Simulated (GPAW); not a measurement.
Runs of GPAW 26.7.0 on NiO. It takes space group Fm-3m (No. 225, cubic). Conventional cell: a = 4.172 Å, b = 4.172 Å, c = 4.172 Å, α = 90.00°, β = 90.00°, γ = 90.00°. Ni (site symmetry m-3m) has 6 O at 2.09 Å as nearest neighbours. O (site symmetry m-3m) is surrounded by 6 Ni at 2.09 Å. 

| task | level | potentials or basis | cell | k mesh | smearing | eigensolver | optimizer | fmax | max steps | convergence | gap on the mesh (eV) | pressure (GPa) | moment (μB) |
| --- | --- | --- | --- | --- | --- | --- | --- | --- | --- | --- | --- | --- | --- |
| relaxation of cell and atoms | BLYP+D3(BJ) | PAW data sets generated in the run's folder for this functional, pw | relaxed | 11 × 11 × 11 | fermi-dirac 0.05 eV | davidson | BFGS | 0.02 eV/Å | 60 | density=1e-05 forces=0.0001 | none | 0.0 | 1.77 |
| single point | PBE | GPAW PAW data sets (gpaw-data 1.2.1), pw | as given | 11 × 11 × 11 | gaussian 0.024 eV | - | - | - | - | - | none | 10.2 | 1.78 |
| single point | PBE | GPAW PAW data sets (gpaw-data 1.2.1), pw | as given | 11 × 11 × 11 | gaussian 0.012 eV | - | - | - | - | - | none | 10.2 | 1.78 |
| band structure | M06-L | GPAW PAW data sets (gpaw-data 1.2.1), pw | as given | 8 × 8 × 8 | fermi-dirac 0.05 eV | - | - | - | - | - | 0.27 | (b) | 2.00 |
| band structure | rSCAN | GPAW PAW data sets (gpaw-data 1.2.1), pw | as given | 8 × 8 × 8 | fermi-dirac 0.05 eV | - | - | - | - | - | (a) | 6.9 | 2.00 |

Alike in all rows: spin collinear, ferromagnetic start; cutoff (eV) 800.

**Question.** Fill in the values left out.

**Answer.** (a) 0.65; (b) 7.9.

Caveats: the stock nickel data set gives pressures a few GPa off other programs; a cell with one magnetic atom can't hold antiferromagnetic order, which such compounds often take; semilocal functionals often make such compounds metallic where correlation or magnetic order opens a gap, which also shifts bond lengths (some runs); the PAW data sets were made with another functional, which shifts forces and pressure a little (some runs); each step starts from the last one's moments, so a moment once lost doesn't come back (some runs); the real-space grid changes only in steps as the cell moves (some runs); pairwise dispersion overbinds metals, which lowers pressure and volume (some runs).

A k mesh can miss the band edges.

A gap of «none» marks a metal or a gap under the smearing width.

Not every run made on this cell is shown here.

Wall-clock times with 2 atoms in the input: PBE single point (2 runs), 74 to 98 s each; M06-L band structure, 2.4 min; BLYP+D3(BJ) cell relaxation, 2.6 min; rSCAN band structure, 3 min. They ran on one thread of AMD EPYC 7B13 (Zen 3) or Arm Neoverse V1. Each time covers all that its run computed. The hosts were shared with other jobs, which can slow a run.
